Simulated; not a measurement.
GdBPd3:

```
CELL_PARAMETERS angstrom
4.14600 0.00000 0.00000
0.00000 4.14600 0.00000
0.00000 0.00000 4.14600
ATOMIC_POSITIONS crystal
Gd 0.00000 0.00000 0.00000
Pd 0.50000 0.50000 0.00000
Pd 0.50000 0.00000 0.50000
Pd 0.00000 0.50000 0.50000
B 0.50000 0.50000 0.50000
```

```yaml
Program: an electronic-structure code
Task: single point
Functional: PBE
Potentials_or_basis: built-in PAW
Cutoff: "420 eV (not typed: the program's choice for these potentials)"
k_mesh: 7 × 7 × 7
Occupations: fermi-dirac, width 0.05 eV
Spin: collinear spin, ferromagnetic start
Starting_moments: "[7.0, 0.0, 0.0, 0.0, 0.0] μB"
```

On this cell: pressure 25.6 GPa; largest force zero by symmetry; net moment 7.08 μB per cell; site moments Gd +6.91; Pd +0.01; B +0.00 μB; band gap on the k mesh none (metal or under the smearing width).

The same run follows on a disturbed copy (atoms moved at random, drawn with an rms of 0.05 Å):

```
CELL_PARAMETERS angstrom
4.14600 0.00000 0.00000
0.00000 4.14600 0.00000
0.00000 0.00000 4.14600
ATOMIC_POSITIONS crystal
Gd 0.99375 0.99181 0.00212
Pd 0.49091 0.50314 0.99368
Pd 0.49527 0.99299 0.50103
Pd 0.01006 0.49334 0.50764
B 0.50325 0.50513 0.49635
```

What changes?

The energy (extrapolated to zero smearing) moves by +7.8 meV/atom; pressure 25.9 GPa; largest force 0.869 eV/Å; net moment 7.08 μB per cell; site moments Gd +6.90; Pd +0.01; B +0.00 μB; band gap on the k mesh none (metal or under the smearing width).

Forces on the atoms (eV/Å):
```
Gd  -0.054  0.219  0.088
Pd   0.137 -0.281  0.324
Pd   0.048  0.814 -0.015
Pd  -0.651 -0.103 -0.144
B    0.520 -0.649 -0.253
```

Stress tensor (GPa, compression positive):
```
25.96 -0.04  0.20
-0.04 25.93 -0.04
 0.20 -0.04 25.81
```

Caveats: spin-orbit coupling is left out, which moves the levels of the heavy elements; a cell with one magnetic atom can't hold antiferromagnetic order, which such compounds often take; without U or exact exchange the f levels are misplaced, which can shift volumes; so large a pressure means that the cell lies far from this level's equilibrium, or that cutoff or potentials fall short (some runs).

Of two timed runs behind this (PBE single point; inputs of 5 atoms), the shorter took 15 s of wall time and the longer 3.2 min, on 2 threads of Arm Neoverse N1. Launch command: `dft run input.yaml --threads 2 --pin off --max-ram 5120MiB --backend cpu --events-out ev --progress --plain --runs-dir out`. The hosts were shared, so the times are rough. The program was a development build.
